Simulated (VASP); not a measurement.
# Mg₂Ge: molecular dynamics with a monitored distance, by stops when the distance exceeds

Mg₂Ge, Fm-3m (no. 225), 12 atoms in the cell. PBE, molecular dynamics; PAW potentials Ge, Mg (PBE set).

| Stops when the distance exceeds (Å) | Largest distance met (Å) | Steps run | Mean temperature (K) | Time (s) |
|---|---|---|---|---|
| 2.927 | 2.908 | 80 | 422 | 205 |
| 4.419 | 2.908 | 80 | 422 | 155 |

Limits: 160 fs of 12 atoms are too short for converged averages; the distance is that to the nearest periodic copy, which so small a cell caps.

## Input of the first row

INCAR:
```
SYSTEM = Mg2Ge
GGA = PE
PREC = Normal
ENCUT = 200
EDIFF = 1E-5
NELMIN = 4
NELM = 60
ALGO = Fast
LREAL = Auto
LASPH = .TRUE.
ISMEAR = -1
SIGMA = 0.05
ISYM = 0
LWAVE = .FALSE.
LCHARG = .FALSE.
IBRION = 0
NSW = 80
POTIM = 2.0
TEBEG = 600
TEEND = 600
ISIF = 2
MDALGO = 1
ANDERSEN_PROB = 0.05
RANDOM_SEED = 957682 0 0
VALUE_MAX = 2.927
VALUE_MIN = 1.381
KPAR = 2
```

KPOINTS:
```
k-points
0
Monkhorst-Pack
  2 2 2
```

ICONST:
```
R 1 7 7
```

POSCAR:
```
Mg2Ge
1.0
    6.3780000000      0.0000000000      0.0000000000
    0.0000000000      6.3780000000      0.0000000000
    0.0000000000      0.0000000000      6.3780000000
Ge Mg
4 8
Direct
    0.0000000000      0.0000000000      0.0000000000
    0.0000000000      0.5000000000      0.5000000000
    0.5000000000      0.0000000000      0.5000000000
    0.5000000000      0.5000000000      0.0000000000
    0.2500000000      0.2500000000      0.7500000000
    0.2500000000      0.7500000000      0.7500000000
    0.2500000000      0.7500000000      0.2500000000
    0.2500000000      0.2500000000      0.2500000000
    0.7500000000      0.2500000000      0.2500000000
    0.7500000000      0.7500000000      0.2500000000
    0.7500000000      0.7500000000      0.7500000000
    0.7500000000      0.2500000000      0.7500000000
```

Commands:
```
cat potpaw_PBE.64/Ge/POTCAR potpaw_PBE.64/Mg/POTCAR > POTCAR
mpirun -np 2 vasp_std > vasp.out
```

Changes of the last row against the first:
```
- VALUE_MAX = 2.927
+ VALUE_MAX = 4.419
```

VASP 6.6.1 took 205 s on 2 cores (AMD EPYC 9R45 (Zen 5)), a shared host.
